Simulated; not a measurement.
VO2: equation of state with SVWN5

The system is VO2.

```
CELL_PARAMETERS angstrom
5.43648 0.00000 0.00000
0.00000 4.50496 0.00000
-2.03680 0.00000 5.03763
ATOMIC_POSITIONS crystal
V 0.24917 0.00422 0.24518
V 0.75083 0.50422 0.25482
V 0.75083 0.99578 0.75482
V 0.24917 0.49578 0.74518
O 0.40081 0.29863 0.10095
O 0.59919 0.79863 0.39905
O 0.59919 0.70137 0.89905
O 0.40081 0.20137 0.60095
O 0.10015 0.79831 0.90094
O 0.89985 0.29831 0.59906
O 0.89985 0.20169 0.09906
O 0.10015 0.70169 0.40094
```

The cell is a database's computed one.

```
Program             : unnamed code
Task                : equation of state
Functional          : SVWN5
Potentials or basis : built-in PAW
Cutoff              : 420 eV
Density cutoff      : 1680 eV
k mesh              : 5 × 6 × 5
Occupations         : fermi-dirac, width 0.05 eV
Spin                : collinear spin, ferromagnetic start
Starting moments    : [2.0, 2.0, 2.0, 2.0, 0.0, 0.0, 0.0, 0.0, 0.0, 0.0, 0.0, 0.0] μB
```

| Quantity | Value |
| --- | --- |
| Equilibrium volume | 9.33 Å³/atom (rough: see the caveat) |
| Bulk modulus at fixed shape and positions | 288 GPa (rough) |

Energy against volume, from the lowest point:
| volume (Å³/atom) | energy (meV/atom) |
| --- | --- |
| 9.665 | 0.00 |
| 9.870 | 15.13 |
| 10.076 | 36.17 |
| 10.281 | 62.53 |
| 10.487 | 93.50 |
| 10.693 | 128.67 |
| 10.898 | 167.44 |

All runs of the series together: 5.7 min on 2 threads of Arm Neoverse V1, on a shared host.

Caveat: the minimum lies near or beyond the end of the volumes run; the cell was scaled at fixed shape and fractional positions, which overstates the stiffness of a crystal with free parameters, most of all of layers and chains.
